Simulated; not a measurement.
# Run times of several calculations on MgO with Na replacing Mg

MgO with Na replacing Mg, cell charge -1. Cell: 54 atoms, space group Fm-3m, a = 8.946 Å, b = 8.946 Å, c = 8.946 Å, α = 60.00°, β = 60.00°, γ = 60.00°.

All runs are DFT with the program on 1 thread of Arm Neoverse V1 (aarch64; 8 cores open to the job, memory cap 3.0 GiB, no GPU), a shared host.

**Question.** Rank the runs by wall time, shortest first.
A. relaxation of the ions, PBE, 420 eV, 3×3×3 k-points, smearing 0.01 eV
B. single point, PBE, 420 eV, 3×3×3 k-points, smearing 0.01 eV
C. single point at relaxed positions, r2SCAN, 500 eV, 3×3×3 k-points, smearing 0.01 eV

**Answer.** B (90 s, 1.2 GiB), C (2.6 min, 2.6 GiB), A (3.7 min, 1.3 GiB).
